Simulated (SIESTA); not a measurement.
AgI in SIESTA: the effect of functional

AgI:

```
I Ag
1.0
     0.00000    3.23650    3.23650
     3.23650    0.00000    3.23650
     3.23650    3.23650    0.00000
I Ag
1 1
Direct
  0.75000 0.75000 0.75000
  0.00000 0.00000 0.00000
```

Measurements of this composition are mostly on another form, of space group No. 229.

Alike in all runs:

| Property | Result |
| --- | --- |
| Program | SIESTA 5.4.2 |
| Task | band structure |
| Basis | DZP (energy shift 0.003 Ry; two zetas on semicore shells) |
| Grid cutoff | 800 Ry |
| Energy shift | 0.003 Ry |
| k mesh | 7 × 7 × 7 |
| Occupations | fermi-dirac, width 0.05 eV |
| Spin | no spin polarisation |

Problem. One run gave: gap on the mesh 1.45 eV; pressure -1.6 GPa. Which functional did it use?
A. PBE
B. LDA
C. PBEsol

Solution. B.

```tsv
functional	potentials or basis	gap on the mesh (eV)	pressure (GPa)
PBE	PseudoDojo 0.4 standard (PBE files)	1.76	2.8
LDA	PseudoDojo 0.4 standard (LDA files)	1.45	-1.6
PBEsol	PseudoDojo 0.4 standard (PBEsol files)	1.61	0.2
```

Caveats: short orbitals over semicore shells can move pressures by several GPa; spin-orbit coupling is left out, which moves the levels of the heavy elements; the basis of atomic orbitals isn't converged, which shifts pressures, moduli and gaps.

Wall time of the runs with 2 atoms in the input: LDA band structure, 20 s; PBEsol band structure, 23 s; PBE band structure, 23 s. They ran on one thread of Arm Neoverse V1. Launch command of the longest: `siesta AgI.fdf > AgI.out 2>&1`. Each time covers all that its run computed. The hosts were shared with other jobs.
